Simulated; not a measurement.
# Ga2AsP under changes of volume

One of the cells (21.461 Å³/atom); the others are scaled copies at fixed shape and fractional positions:

```xyz
4
Lattice="1.9651 1.1346 6.4173 -1.9651 1.1346 6.4173 0.0000 -2.2691 6.4173" Properties=species:S:1:pos:R:3 pbc="T T T"
As    0.0000    0.0000   16.8466
Ga    0.0000    0.0000    9.5779
Ga    0.0000    0.0000    0.0471
P     0.0000    0.0000    7.2190
```

The cell comes from a database or a generator and needn't be the stable form of this composition.

| Property | Result |
| --- | --- |
| Program | unnamed code |
| Functional | LDA |
| Potentials or basis | built-in PAW |
| Cutoff | 420 eV (not typed: the program's choice for these potentials) |
| k mesh | 8 × 8 × 8 |
| Occupations | fermi-dirac, width 0.05 eV |
| Spin | no spin polarisation |

```tsv
volume (Å³/atom)	energy over the lowest point (meV/atom)	pressure (GPa)	gap on the mesh (eV)	largest force (eV/Å)
20.174	4.11	2.5	1.16	0.057
20.603	0.00	0.6	1.08	0.038
21.032	0.62	-1.0	0.94	0.021
21.461	5.46	-2.5	0.80	0.009
21.890	14.06	-3.9	0.65	0.013
22.320	26.00	-5.0	0.51	0.023
22.749	?	?	?	?
```

Question: What does the run at 22.749 Å³/atom give?

Answer: Energy over the lowest point 40.91 meV/atom; pressure -6.1 GPa; gap on the mesh 0.37 eV; largest force 0.035 eV/Å.

Worked out: A Birch-Murnaghan fit of order 3 (a polynomial in V^(-2/3)) to the other rows has its minimum at 20.76 Å³/atom with B0 = V·E''(V) = 82 GPa and B' = 4.7 at fixed shape and positions, which overstates the stiffness. It gives 40.88 meV/atom at 22.749 Å³/atom, against the run's 40.91, and -dE/dV = -6.1 GPa, against -6.1. A parabola through the other rows of the gap, of slope -9.16 eV per unit of ln V there, extrapolates to 0.33 eV, against the run's 0.37.

Energies are extrapolated to zero smearing.

Caveats: the PAW data sets come from PBE, with cores solved anew for the run's functional, which leaves a small shift of forces and pressure.

A mesh can miss the band edges. Spin-orbit coupling on As, Ga is left out.

Time and hardware: 7 timed runs behind this (LDA single point; inputs of 4 atoms) needed 6.3 to 10 s of wall time each (median 7.1 s), on 2 threads of Intel Xeon Platinum 8375C (Ice Lake). Launch command: `dft run input.yaml --threads 2 --pin off --max-ram 5632MiB --backend cpu --events-out ev --progress --plain --runs-dir out`. The hosts were shared, and the program was a development build.
